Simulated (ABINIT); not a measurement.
# KCl (Pm-3m) in ABINIT: settings compared, part 2 of 2

ABINIT 10.8.3 (patched build).

## 6. Equation of state, LDA

run.abi

```
ndtset 7
scalecart1 3*0.9795861087
scalecart2 3*0.9864848297
scalecart3 3*0.9932883884
scalecart4 3*1.0000000000
scalecart5 3*1.0066227096
scalecart6 3*1.0131594038
scalecart7 3*1.0196128224

pp_dirpath "./"
pseudos "K.LDA_PW-JTH.xml, Cl.LDA_PW-JTH.xml"

acell 3.839196 3.839196 3.839196 Angstrom
rprim
     1.0000000000     0.0000000000     0.0000000000
     0.0000000000     1.0000000000     0.0000000000
     0.0000000000     0.0000000000     1.0000000000
ntypat 2
znucl 19 17
natom 2
typat 1 2
xred
     0.0000000000     0.0000000000     0.0000000000
     0.5000000000     0.5000000000     0.5000000000

ecut 680.284656 eV
pawecutdg 47.0

kptopt 1
ngkpt 7 7 7
nshiftk 1
shiftk 0.0 0.0 0.0

ixc 7

nband 12
occopt 3
tsmear 0.05 eV

nstep 100
tolvrs 1.0e-9

iomode 3
prtwf 0
prtden 0
prteig 0
prtebands 0
enunit 2
```

Potentials or basis: JTH PAW LDA v2.0.

Run with:

```bash
$ mpirun --bind-to none -np 4 abinit run.abi > log 2>&1
```

run.abo:

```text
.Version 10.8.3 of ABINIT
 DATASET    1 : space group Pm -3 m (#221); Bravais cP (primitive cubic)
================================================================================
 Values of the parameters that define the memory need for DATASET  1.
     intxc =       0    ionmov =       0      iscf =      17    lmnmax =      13
     lnmax =       5     mgfft =      32  mpssoang =       3    mqgrid =    3001
     natom =       2  nloc_mem =       2    nspden =       1   nspinor =       1
    nsppol =       1      nsym =      48    n1xccc =       1    ntypat =       2
    occopt =       3   xclevel =       1
       mpw =        2170          nfft =       32768          nkpt =          20
Pmy_natom=         1
 PAW method is used; the additional fine FFT grid is defined by:
   mgfftf=        45    nfftf =     91125
================================================================================
================================================================================
[... 77 lines left out ...]
================================================================================
 Values of the parameters that define the memory need for DATASET  7.
     intxc =       0    ionmov =       0      iscf =      17    lmnmax =      13
     lnmax =       5     mgfft =      36  mpssoang =       3    mqgrid =    3001
     natom =       2  nloc_mem =       2    nspden =       1   nspinor =       1
    nsppol =       1      nsym =      48    n1xccc =       1    ntypat =       2
    occopt =       3   xclevel =       1
       mpw =        2437          nfft =       46656          nkpt =          20
Pmy_natom=         1
 PAW method is used; the additional fine FFT grid is defined by:
   mgfftf=        48    nfftf =    110592
================================================================================
================================================================================

--------------------------------------------------------------------------------
------------- Echo of variables that govern the present computation ------------
--------------------------------------------------------------------------------
 -outvars: echo values of preprocessed input variables --------
            acell      7.2550289837E+00  7.2550289837E+00  7.2550289837E+00 Bohr
              amu      3.90983000E+01  3.54527000E+01
             ecut      2.50000000E+01 Hartree
           enunit           2
              ixc           7
           jdtset        1    2    3    4    5    6    7
         kptrlatt        7    0    0      0    7    0      0    0    7
          kptrlen1     4.97484793E+01
          kptrlen2     5.00988322E+01
          kptrlen3     5.04443523E+01
          kptrlen4     5.07852029E+01
          kptrlen5     5.11215385E+01
          kptrlen6     5.14535059E+01
          kptrlen7     5.17812441E+01
            natom           2
            nband          12
           ndtset           7
            ngfft1         32      32      32
            ngfft2         36      36      36
            ngfft3         36      36      36
            ngfft4         36      36      36
            ngfft5         36      36      36
            ngfft6         36      36      36
            ngfft7         36      36      36
          ngfftdg1         45      45      45
          ngfftdg2         48      48      48
          ngfftdg3         48      48      48
          ngfftdg4         48      48      48
          ngfftdg5         48      48      48
          ngfftdg6         48      48      48
          ngfftdg7         48      48      48
             nkpt          20
            nstep         100
             nsym          48
           ntypat           2
           occopt           3
        pawecutdg      4.70000000E+01 Hartree
           prtden           0
[... 43 lines left out ...]
            xcart1     0.0000000000E+00  0.0000000000E+00  0.0000000000E+00
                       3.5534628053E+00  3.5534628053E+00  3.5534628053E+00
            xcart2     0.0000000000E+00  0.0000000000E+00  0.0000000000E+00
                       3.5784880157E+00  3.5784880157E+00  3.5784880157E+00
            xcart3     0.0000000000E+00  0.0000000000E+00  0.0000000000E+00
                       3.6031680235E+00  3.6031680235E+00  3.6031680235E+00
            xcart4     0.0000000000E+00  0.0000000000E+00  0.0000000000E+00
                       3.6275144918E+00  3.6275144918E+00  3.6275144918E+00
            xcart5     0.0000000000E+00  0.0000000000E+00  0.0000000000E+00
                       3.6515384669E+00  3.6515384669E+00  3.6515384669E+00
            xcart6     0.0000000000E+00  0.0000000000E+00  0.0000000000E+00
                       3.6752504198E+00  3.6752504198E+00  3.6752504198E+00
            xcart7     0.0000000000E+00  0.0000000000E+00  0.0000000000E+00
                       3.6986602893E+00  3.6986602893E+00  3.6986602893E+00
             xred      0.0000000000E+00  0.0000000000E+00  0.0000000000E+00
                       5.0000000000E-01  5.0000000000E-01  5.0000000000E-01
            znucl       19.00000   17.00000

================================================================================

 chkinp: Checking input parameters for consistency, jdtset=   1.

 chkinp: Checking input parameters for consistency, jdtset=   2.
[... 40 lines left out ...]
 getcut: wavevector=  0.0000  0.0000  0.0000  ngfft=  45  45  45
         ecut(hartree)=     47.000   => boxcut(ratio)=   2.00612

--- Pseudopotential description ------------------------------------------------
- pspini: atom type   1  psp file is ./K.LDA_PW-JTH.xml
 Pseudopotential format is: paw10
 basis_size (lnmax)=  5 (lmn_size= 13), orbitals=   0   0   1   1   2
 Spheres core radius: rc_sph= 2.10865939
 Shapefunction is SIN type: shapef(r)=[sin(pi*r/rshp)/(pi*r/rshp)]**2
 Radius for shape functions =  2.00653367
 Compensation charge density is not taken into account in XC energy/potential

- pspini: atom type   2  psp file is ./Cl.LDA_PW-JTH.xml
 Pseudopotential format is: paw10
 basis_size (lnmax)=  4 (lmn_size=  8), orbitals=   0   0   1   1
 Spheres core radius: rc_sph= 1.80364889
 Shapefunction is SIN type: shapef(r)=[sin(pi*r/rshp)/(pi*r/rshp)]**2
 Radius for shape functions =  1.25423680
 Compensation charge density is not taken into account in XC energy/potential

   2.72522197E+02                                ecore*ucvol(ha*bohr**3)
--------------------------------------------------------------------------------

================================================================================

--- !BeginCycle
iteration_state: {dtset: 1, }
solver: {iscf: 17, nstep: 100, nline: 4, wfoptalg: 10, }
tolerances: {tolvrs: 1.00E-09, }
...
[... 1299 lines left out ...]
-Cartesian components of stress tensor (GPa)         [Pressure= -3.7043E+00 GPa]
- sigma(1 1)=  3.70428076E+00  sigma(3 2)=  0.00000000E+00
- sigma(2 2)=  3.70428076E+00  sigma(3 1)=  0.00000000E+00
- sigma(3 3)=  3.70428076E+00  sigma(2 1)=  0.00000000E+00

== END DATASET(S) ==============================================================
================================================================================

 -outvars: echo values of variables after computation  --------
            acell      7.2550289837E+00  7.2550289837E+00  7.2550289837E+00 Bohr
           etotal1    -4.3863302476E+01
           etotal2    -4.3862688038E+01
           etotal3    -4.3861996392E+01
           etotal4    -4.3861223822E+01
           etotal5    -4.3860387535E+01
           etotal6    -4.3859499324E+01
           etotal7    -4.3858563939E+01
            fcart1    -0.0000000000E+00 -0.0000000000E+00 -0.0000000000E+00
                      -0.0000000000E+00 -0.0000000000E+00 -0.0000000000E+00
            fcart2    -0.0000000000E+00 -0.0000000000E+00 -0.0000000000E+00
                      -0.0000000000E+00 -0.0000000000E+00 -0.0000000000E+00
            fcart3    -0.0000000000E+00 -0.0000000000E+00 -0.0000000000E+00
                      -0.0000000000E+00 -0.0000000000E+00 -0.0000000000E+00
            fcart4    -0.0000000000E+00 -0.0000000000E+00 -0.0000000000E+00
                      -0.0000000000E+00 -0.0000000000E+00 -0.0000000000E+00
            fcart5    -0.0000000000E+00 -0.0000000000E+00 -0.0000000000E+00
                      -0.0000000000E+00 -0.0000000000E+00 -0.0000000000E+00
[... 38 lines left out ...]
                       0.0000000000E+00  0.0000000000E+00  0.0000000000E+00
           xangst1     0.0000000000E+00  0.0000000000E+00  0.0000000000E+00
                       1.8804115351E+00  1.8804115351E+00  1.8804115351E+00
           xangst2     0.0000000000E+00  0.0000000000E+00  0.0000000000E+00
                       1.8936543061E+00  1.8936543061E+00  1.8936543061E+00
           xangst3     0.0000000000E+00  0.0000000000E+00  0.0000000000E+00
                       1.9067144038E+00  1.9067144038E+00  1.9067144038E+00
           xangst4     0.0000000000E+00  0.0000000000E+00  0.0000000000E+00
                       1.9195980000E+00  1.9195980000E+00  1.9195980000E+00
           xangst5     0.0000000000E+00  0.0000000000E+00  0.0000000000E+00
                       1.9323109401E+00  1.9323109401E+00  1.9323109401E+00
           xangst6     0.0000000000E+00  0.0000000000E+00  0.0000000000E+00
                       1.9448587652E+00  1.9448587652E+00  1.9448587652E+00
           xangst7     0.0000000000E+00  0.0000000000E+00  0.0000000000E+00
                       1.9572467347E+00  1.9572467347E+00  1.9572467347E+00
             xred      0.0000000000E+00  0.0000000000E+00  0.0000000000E+00
                       5.0000000000E-01  5.0000000000E-01  5.0000000000E-01
 Calculation completed.
```

What came out:

```yaml
Equilibrium_volume: "24.24 Å³/atom (rough: see the caveat)"
Bulk_modulus: 30 GPa (rough)
```

Energy against volume, from the lowest point:
```csv
volume (Å³/atom),energy (meV/atom)
26.596,0.00
27.162,8.36
27.728,17.77
28.294,28.28
28.860,39.66
29.426,51.74
29.991,64.47
```

Caveat: pressures at fixed basis lie under the slope of the energies; the minimum lies near or beyond the end of the volumes run.

## 7. Equation of state, r2SCAN

Edit run.abi of step 6 so:

```diff
@@ -10,3 +10,3 @@
 pp_dirpath "./"
-pseudos "K.LDA_PW-JTH.xml, Cl.LDA_PW-JTH.xml"
+pseudos "K.GGA_PBE-JTH.xml, Cl.GGA_PBE-JTH.xml"
 
@@ -25,4 +25,4 @@
 
-ecut 680.284656 eV
-pawecutdg 47.0
+ecut 816.341587 eV
+pawecutdg 52.0
 
@@ -33,3 +33,5 @@
 
-ixc 7
+ixc -497498
+usekden 1
+pawxcdev 0
 
@@ -40,3 +42,3 @@
 nstep 100
-tolvrs 1.0e-9
+tolvrs 1.0e-7
```

Potentials or basis: JTH PAW PBE v2.0.

Run with:

```bash
$ mpirun --bind-to none -np 4 abinit run.abi > log 2>&1
```

run.abo:

```text
.Version 10.8.3 of ABINIT
 DATASET    1 : space group Pm -3 m (#221); Bravais cP (primitive cubic)
================================================================================
 Values of the parameters that define the memory need for DATASET  1.
     intxc =       0    ionmov =       0      iscf =      17    lmnmax =      13
     lnmax =       5     mgfft =      36  mpssoang =       3    mqgrid =    3001
     natom =       2  nloc_mem =       2    nspden =       1   nspinor =       1
    nsppol =       1      nsym =      48    n1xccc =       1    ntypat =       2
    occopt =       3   xclevel =       2
       mpw =        2849          nfft =       46656          nkpt =          20
Pmy_natom=         1
 PAW method is used; the additional fine FFT grid is defined by:
   mgfftf=        48    nfftf =    110592
================================================================================
================================================================================
[... 77 lines left out ...]
================================================================================
 Values of the parameters that define the memory need for DATASET  7.
     intxc =       0    ionmov =       0      iscf =      17    lmnmax =      13
     lnmax =       5     mgfft =      40  mpssoang =       3    mqgrid =    3001
     natom =       2  nloc_mem =       2    nspden =       1   nspinor =       1
    nsppol =       1      nsym =      48    n1xccc =       1    ntypat =       2
    occopt =       3   xclevel =       2
       mpw =        3191          nfft =       64000          nkpt =          20
Pmy_natom=         1
 PAW method is used; the additional fine FFT grid is defined by:
   mgfftf=        50    nfftf =    125000
================================================================================
================================================================================

--------------------------------------------------------------------------------
------------- Echo of variables that govern the present computation ------------
--------------------------------------------------------------------------------
 -outvars: echo values of preprocessed input variables --------
            acell      7.2550289837E+00  7.2550289837E+00  7.2550289837E+00 Bohr
              amu      3.90983000E+01  3.54527000E+01
             ecut      3.00000000E+01 Hartree
           enunit           2
              ixc     -497498
           jdtset        1    2    3    4    5    6    7
         kptrlatt        7    0    0      0    7    0      0    0    7
[... 1126 lines left out ...]
  Such a large boxcut is a waste : you could raise ecut
  e.g. ecut=   36.533887 Hartrees makes boxcut=2

 Fine grid specifications (used for densities):

 getcut: wavevector=  0.0000  0.0000  0.0000  ngfft=  48  48  48
         ecut(hartree)=     52.000   => boxcut(ratio)=   2.01167
--------------------------------------------------------------------------------
[... 351 lines left out ...]
-Cartesian components of stress tensor (GPa)         [Pressure= -1.8966E+00 GPa]
- sigma(1 1)=  1.89660513E+00  sigma(3 2)=  0.00000000E+00
- sigma(2 2)=  1.89660513E+00  sigma(3 1)=  0.00000000E+00
- sigma(3 3)=  1.89660513E+00  sigma(2 1)=  0.00000000E+00

== END DATASET(S) ==============================================================
================================================================================

 -outvars: echo values of variables after computation  --------
            acell      7.2550289837E+00  7.2550289837E+00  7.2550289837E+00 Bohr
           etotal1    -3.8488174222E+01
           etotal2    -3.8488192728E+01
           etotal3    -3.8488082862E+01
           etotal4    -3.8487864321E+01
           etotal5    -3.8487551540E+01
           etotal6    -3.8487156401E+01
           etotal7    -3.8486714724E+01
            fcart1    -0.0000000000E+00 -0.0000000000E+00 -0.0000000000E+00
                      -0.0000000000E+00 -0.0000000000E+00 -0.0000000000E+00
            fcart2    -0.0000000000E+00 -0.0000000000E+00 -0.0000000000E+00
                      -0.0000000000E+00 -0.0000000000E+00 -0.0000000000E+00
            fcart3    -0.0000000000E+00 -0.0000000000E+00 -0.0000000000E+00
                      -0.0000000000E+00 -0.0000000000E+00 -0.0000000000E+00
            fcart4    -0.0000000000E+00 -0.0000000000E+00 -0.0000000000E+00
                      -0.0000000000E+00 -0.0000000000E+00 -0.0000000000E+00
            fcart5    -0.0000000000E+00 -0.0000000000E+00 -0.0000000000E+00
                      -0.0000000000E+00 -0.0000000000E+00 -0.0000000000E+00
[... 38 lines left out ...]
                       0.0000000000E+00  0.0000000000E+00  0.0000000000E+00
           xangst1     0.0000000000E+00  0.0000000000E+00  0.0000000000E+00
                       1.8804115351E+00  1.8804115351E+00  1.8804115351E+00
           xangst2     0.0000000000E+00  0.0000000000E+00  0.0000000000E+00
                       1.8936543061E+00  1.8936543061E+00  1.8936543061E+00
           xangst3     0.0000000000E+00  0.0000000000E+00  0.0000000000E+00
                       1.9067144038E+00  1.9067144038E+00  1.9067144038E+00
           xangst4     0.0000000000E+00  0.0000000000E+00  0.0000000000E+00
                       1.9195980000E+00  1.9195980000E+00  1.9195980000E+00
           xangst5     0.0000000000E+00  0.0000000000E+00  0.0000000000E+00
                       1.9323109401E+00  1.9323109401E+00  1.9323109401E+00
           xangst6     0.0000000000E+00  0.0000000000E+00  0.0000000000E+00
                       1.9448587652E+00  1.9448587652E+00  1.9448587652E+00
           xangst7     0.0000000000E+00  0.0000000000E+00  0.0000000000E+00
                       1.9572467347E+00  1.9572467347E+00  1.9572467347E+00
             xred      0.0000000000E+00  0.0000000000E+00  0.0000000000E+00
                       5.0000000000E-01  5.0000000000E-01  5.0000000000E-01
 Calculation completed.
```

What came out:

```
Equilibrium volume : 26.96 Å³/atom (rough: see the caveat)
Bulk modulus       : 26 GPa (rough)
```

Energy against volume, from the lowest point:
| volume (Å³/atom) | energy (meV/atom) |
| --- | --- |
| 26.596 | 0.25 |
| 27.162 | 0.00 |
| 27.728 | 1.49 |
| 28.294 | 4.47 |
| 28.860 | 8.72 |
| 29.426 | 14.10 |
| 29.991 | 20.11 |

Caveat: pressures at fixed basis lie under the slope of the energies; the fit is doubtful: noisy points or a state that changes with volume; the PAW data sets were made with another functional, which shifts forces and pressure a little.

## 8. The reference run

An earlier run on the cell as given: functional PBEsol; potentials or basis PseudoDojo NC SR PBEsol v0.4.1 standard; cutoff 1007 eV; k mesh 7 × 7 × 7; occupations fermi-dirac, width 0.05 eV; no spin polarisation.

* Pressure: -1.5 GPa
* Band gap on the k mesh: 4.64 eV, indirect (least direct gap 4.83 eV)
* Valence electrons inside the program's atomic spheres: K 6.91; Cl 5.03

## 9. Summary

```tsv
task	level	potentials or basis	cutoff (eV)	fine-grid cutoff	gap on the mesh (eV)	pressure (GPa)
band structure	PBEsol	PseudoDojo NC SR PBEsol v0.4.1 standard	1007	-	4.64	-1.5
band structure	LDA	JTH PAW LDA v2.0	680	1278.94 eV	4.38	-3.1
band structure	r2SCAN	JTH PAW PBE v2.0	816	1414.99 eV	5.57	-1.1
band structure	TB-mBJ	JTH PAW LDA v2.0	816	1414.99 eV	8.02	-
equation of state	LDA	JTH PAW LDA v2.0	680	1278.94 eV	-	-
equation of state	r2SCAN	JTH PAW PBE v2.0	816	1414.99 eV	-	-
single point	PBEsol	PseudoDojo NC SR PBEsol v0.4.1 standard	1007	-	4.64	-1.5
```

Alike in all rows: no spin polarisation; cell as given; k mesh 7 × 7 × 7; smearing fermi-dirac 0.05 eV.

Caveats: the PAW data sets were made with another functional, which shifts forces and pressure a little (some runs); pressures at fixed basis lie under the slope of the energies (some runs); the constant c of TB-mBJ comes from the pseudo density here, which moves gaps by up to 0.3 eV between sets of potentials (some runs); the minimum lies near or beyond the end of the volumes run (some runs); the fit is doubtful: noisy points or a state that changes with volume (some runs); an odd mesh through Γ misses points on the zone boundary, where band edges often lie (some runs).

Total energies depend on the potentials used, so only differences within one code and one set of settings carry meaning.
